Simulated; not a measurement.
# SiO2 with boron replacing Si — gradients around a point defect

Defect: boron replacing Si, cell charge -1, 48 atoms; a supercell of SiO2 (cristobalite type, P4_12_12) built from a structure deposited in the COD, with the ions relaxed around the defect (PBE).

Space group C2 (No. 5); a = 13.9260, b = 14.0912, c = 9.9058 Å, β = 134.66°.

```csv
site,Wyckoff,site symmetry,x,y,z
B,2a,2,0.0000,0.8590,0.0000
Si2,2a,2,0.5000,0.8395,0.0000
Si3,4c,1,0.7565,0.6007,0.5128
Si5,4c,1,0.9755,0.7609,0.7171
Si6,4c,1,0.4757,0.7437,0.6947
Si7,4c,1,0.2188,0.9981,0.1959
Si8,4c,1,0.7196,0.9961,0.1920
Si9,4c,1,0.2449,0.6493,0.9957
Si11,2b,2,0.5000,0.8996,0.5000
Si12,2b,2,0.0000,0.9021,0.5000
O17,4c,1,0.1110,0.9178,0.0552
O18,4c,1,0.6248,0.9039,0.0688
O19,4c,1,0.8757,0.6713,0.5828
O20,4c,1,0.3717,0.6591,0.5526
O21,4c,1,0.1298,0.7247,0.8380
O22,4c,1,0.6290,0.7091,0.8167
O23,4c,1,0.3755,0.9644,0.3247
O24,4c,1,0.8775,0.9698,0.3260
O25,4c,1,0.3018,0.5903,0.9237
O26,4c,1,0.8186,0.5793,0.9524
O27,4c,1,0.5556,0.8351,0.4305
O28,4c,1,0.0576,0.8405,0.4317
O29,4c,1,0.5487,0.7718,0.1717
O30,4c,1,0.0523,0.7977,0.1610
O31,4c,1,0.2946,0.5357,0.6619
O32,4c,1,0.8123,0.5307,0.6865
```

One atom of each set is listed; the run and its k-mesh use a cell of 48 atoms with edges of 9.91, 9.91, 9.91 Å.

Method: Kohn–Sham DFT, PBE, plane waves and PAW, scalar-relativistic, 420 eV cutoff, Γ-centred 3×3×3 k-points, Fermi–Dirac smearing 0.01 eV, cell charge -1.

V_zz is the principal component of the electric field gradient with the largest magnitude, η = (V_xx − V_yy)/V_zz and C_Q = eQV_zz/h.

Moments used: Q(11B) = 40.59 mb; Q(17O) = -25.58 mb. A dash for C_Q marks nuclei without such a moment.

The last gradient column comes from a run on the pure host: its own cell of 12 atoms at the same lattice, PBE, 6×6×4 k-points, ions relaxed with PBE. Small differences can come from the two k-meshes.

(1) What gradients do the nuclei at and around the defect feel?

Answers

(1) The run is not spin-polarised.

```csv
site,atoms alike,distance (Å),to the next image (Å),V_zz (10²¹ V/m²),η,C_Q (MHz),V_zz (η) in the pure host
B,1,0.00,9.91,0.071,0.57,0.069,Si -0.38 (0.74)
O17,2,1.48,8.51,10.99,0.20,-6.79,9.50 (0.18)
O30,2,1.48,8.56,10.82,0.16,-6.69,9.50 (0.18)
Si5,2,2.92,7.48,-2.53,0.18,–,-0.38 (0.74)
Si7,2,2.93,7.46,-2.74,0.17,–,-0.38 (0.74)
O31,2,3.48,6.54,9.93,0.09,-6.14,9.50 (0.18)
O29,2,5.96,5.99,9.72,0.16,-6.01,9.50 (0.18)
Si2,1,6.77,6.97,0.50,0.90,–,-0.38 (0.74)
```

The nearest sites are listed, then the nearest (where missing) and the farthest of each element: 8 of 26 sites, with |V_zz| up to 9.76 on the others.

Against the pure host, among the host's own atoms, the gradient tensor moves most on Si5 at 2.92 Å, by 2.72 along its most changed direction (V_zz from -0.38 to -2.53, now along another axis); on Si2, the farthest listed (6.77 Å), it moves by 0.17. On Si5 and Si2 the largest value lies along another axis than in the host, so the two V_zz can't be compared directly.

The impurity has 4 O at 1.48 Å.

The defect repeats with the cell of 48 atoms, so it feels its images. O29 and Si2 lie about as near to a second image as to the first, so V_zz and η there (zeros too) aren't those beside a lone defect. The relaxation keeps the site symmetry 2 of the start, so the impurity can move only along its axis; a start off the site could end lower. A uniform background compensates the cell's charge. Where η is near 1 the sign of V_zz means little.

Of two timed runs behind this (inputs of 12 to 48 atoms), the shorter took 83 s of wall time and the longer 17 min, on one thread of Arm Neoverse V2. Launch command: `dft run input.yaml --threads 1 --pin off --max-ram 3072MiB --backend cpu --events-out ev --progress --plain --runs-dir out`. The machines were shared, so the times are rough. The program was a development build.
